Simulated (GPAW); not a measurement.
Here is a GPAW 26.7.0 calculation.

The input run.py:

```python
from ase.filters import FrechetCellFilter
from ase.io import read, write
from ase.optimize import BFGS
from gpaw import GPAW, PW, setup_paths

setup_paths.insert(0, '.')

atoms = read('GaP.cif')

calc = GPAW(mode=PW(600),
            xc='AM05',
            kpts={'size': (6, 6, 3), 'gamma': True},
            occupations={'name': 'fermi-dirac', 'width': 0.05},
            nbands=18,
            convergence={'density': 1e-06, 'energy': 1e-06, 'eigenstates': 1e-10},
            maxiter=150,
            txt='gpaw.txt')
atoms.calc = calc
opt = BFGS(FrechetCellFilter(atoms), trajectory='relax.traj', logfile='-')
done = opt.run(fmax=0.02, steps=100)
calc.write('gs.gpw')
write('result.traj', atoms)
print('Converged:', done)
print('Cell:', atoms.cell.cellpar().round(4))
print('Volume:', round(atoms.get_volume(), 4))
print(atoms.get_scaled_positions().round(5))
```

Contents of GaP.cif:

```cif
data_GaP
_cell_length_a 3.84171888
_cell_length_b 3.84171888
_cell_length_c 6.33293273
_cell_angle_alpha 90.00000000
_cell_angle_beta 90.00000000
_cell_angle_gamma 120.00000000
_space_group_name_H-M_alt 'P1'
_space_group_name_Hall 'P 1'
_space_group_IT_number 1
loop_
_space_group_symop_operation_xyz
'x,y,z'
loop_
_atom_site_label
_atom_site_type_symbol
_atom_site_symmetry_multiplicity
_atom_site_Wyckoff_symbol
_atom_site_fract_x
_atom_site_fract_y
_atom_site_fract_z
_atom_site_occupancy
Ga1 Ga 1 a 0.3333333333 0.6666666667 0.0000544900 1
Ga2 Ga 1 a 0.6666666667 0.3333333333 0.5000544900 1
P1 P 1 a 0.3333333333 0.6666666667 0.3739455100 1
P2 P 1 a 0.6666666667 0.3333333333 0.8739455100 1
```

Potentials or basis: PAW data sets generated in the run's folder for this functional, pw.

Launch:

```sh
$ gpaw-setup -f AM05 Ga P
$ OMP_NUM_THREADS=1 python run.py
```

**Question.** Estimate the relaxed cell.

**Answer.** a = 3.868 Å, b = 3.868 Å, c = 6.371 Å, α = 90.00°, β = 90.00°, γ = 120.00°.

**Question.** What does it give for the relaxed volume?

**Answer.** 20.64 Å³/atom.

**Question.** Predict the space group after relaxing (to 0.05 Å).

**Answer.** P6_3mc (No. 186).

**Question.** What does it give for the band gap on the k mesh?

**Answer.** 1.32 eV, direct.

Forces in eV/Å, atoms in the order of the input:
```
Ga   0.000  0.000 -0.015
Ga   0.000  0.000 -0.015
P    0.000  0.000  0.015
P    0.000  0.000  0.015
```

Caveat: the data sets keep Ga 3d, Li 1s and Be 1s frozen, and some such compounds lay over 1.5 % in volume off other programs; the real-space grid changes only in steps as the cell moves; an odd mesh through Γ misses points on the zone boundary, where band edges often lie. AM05 gaps usually lie below the measured ones, often by a third to a half.

Run time: the AM05 cell relaxation behind this (4 atoms in its input) took 47 s (wall time) on one thread of AMD EPYC 7R13 (Zen 3). The host was shared with other jobs, which can slow a run.
